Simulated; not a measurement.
The system is CrSBr.

```
CELL_PARAMETERS angstrom
3.54046 0.00000 0.00000
0.00000 4.75547 0.00000
0.00000 0.00000 8.39404
ATOMIC_POSITIONS crystal
Br 0.50000 0.50000 0.33404
Br 0.00000 0.00000 0.66596
Cr 0.00000 0.50000 0.12126
Cr 0.50000 0.00000 0.87874
S 0.00000 0.00000 0.07050
S 0.50000 0.50000 0.92950
```

The cell is a database's computed one.

Program: an electronic-structure code. Alike in all runs: task single point; level PBEsol; potentials or basis built-in PAW; spin collinear, ferromagnetic start; cell as given; k mesh 6 × 5 × 3; cutoff (eV) 420; smearing fermi-dirac 0.05 eV.

**Question.** Order these runs on this cell by their pressure, lowest first.
A. fixed moment (μB) 12.0
B. fixed moment (μB) 3.0
C. fixed moment (μB) 7.5
D. fixed moment (μB) 6.0
E. fixed moment (μB) 9.0

**Answer.** B (-5.4 GPa), D (-2.9 GPa), C (-0.1 GPa), E (3.0 GPa), A (10.3 GPa).

Caveats: the total moment is fixed, so each spin has its own Fermi level; only a ferromagnetic start was run, and an antiferromagnetic order may lie lower in energy; the PAW data sets come from PBE, with cores solved anew for the run's functional, which leaves a small shift of forces and pressure; the thresholds are loose for stress.

Time and hardware: 5 timed runs behind this (PBEsol single point; inputs of 6 atoms) needed 12 to 17 s of wall time each (median 15 s), on 2 threads of Arm Neoverse V1. Launch command: `dft run input.yaml --threads 2 --pin off --max-ram 5632MiB --backend cpu --events-out ev --progress --plain --runs-dir out`. The hosts were shared, so the times are rough. The program was a development build.
